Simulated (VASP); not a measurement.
Here is a VASP 6.6.1 calculation.

File POSCAR:

```
SnS
1.0
    0.0000000000      2.9000000000      2.9000000000
    2.9000000000      0.0000000000      2.9000000000
    2.9000000000      2.9000000000      0.0000000000
Sn S
1 1
Direct
    0.5000000000      0.5000000000      0.5000000000
    0.0000000000      0.0000000000      0.0000000000
```

Contents of INCAR.step1:

```
SYSTEM = SnS
PREC = Accurate
ENCUT = 450
EDIFF = 1E-8
ISMEAR = 0
SIGMA = 0.01
LREAL = .FALSE.
LASPH = .TRUE.
NELM = 100
ALGO = Normal
LWAVE = .TRUE.
LCHARG = .FALSE.
GGA = PS
```

File INCAR.step2:

```
SYSTEM = SnS
PREC = Accurate
ENCUT = 450
EDIFF = 1E-8
ISMEAR = 0
SIGMA = 0.01
LREAL = .FALSE.
LASPH = .TRUE.
NELM = 1
ALGO = Exact
LWAVE = .TRUE.
LCHARG = .FALSE.
GGA = PS
NBANDS = 74
LOPTICS = .TRUE.
ISTART = 1
```

The input INCAR.step3:

```
SYSTEM = SnS
PREC = Accurate
ENCUT = 450
EDIFF = 1E-8
ISMEAR = 0
SIGMA = 0.01
LREAL = .FALSE.
LASPH = .TRUE.
ALGO = QPGW0
LWAVE = .FALSE.
LCHARG = .FALSE.
GGA = PS
NELMGW = 4
NBANDS = 74
ENCUTGW = 100
NOMEGA = 64
PRECFOCK = Fast
ISTART = 1
NBANDSGW = 22
```

Contents of KPOINTS:

```
Automatic mesh
0
G
  4 4 4
  0 0 0
```

Potentials or basis: VASP PAW PBE potentials, release 64 (Sn_d_GW, S_GW).

Command:

```bash
$ cat potpaw_PBE.64/Sn_d_GW/POTCAR potpaw_PBE.64/S_GW/POTCAR > POTCAR
$ cp INCAR.step1 INCAR
$ mpirun -np 1 vasp_std > vasp.out
$ cp INCAR.step2 INCAR
$ mpirun -np 1 vasp_std > vasp.out
$ cp INCAR.step3 INCAR
$ mpirun -np 1 vasp_std > vasp.out
```

Problem. What does it give for the quasiparticle gap?

Solution. 0.83 eV.

Problem. What does it give for the least direct quasiparticle gap?

Solution. 0.83 eV.

Problem. Predict the band gap on the k mesh, mean-field level.

Solution. 0.69 eV, direct.

Quasiparticle gap after each update of the energies (eV): 0.84, 0.87, 0.85, 0.83

Caveat: the k mesh is coarse (spacing up to 0.47 Å⁻¹), so the values aren't converged; bands, screening cutoff and mesh are small and nothing is extrapolated, so the quasiparticle values aren't converged; spin-orbit coupling is left out, which moves the levels of the heavy elements. A k mesh can miss the band edges.

Timing: the VASP run behind this (2 atoms in its input) took 30 min (wall time) on one MPI rank of AMD EPYC 7R43 (Zen 3). The host was shared with other jobs.
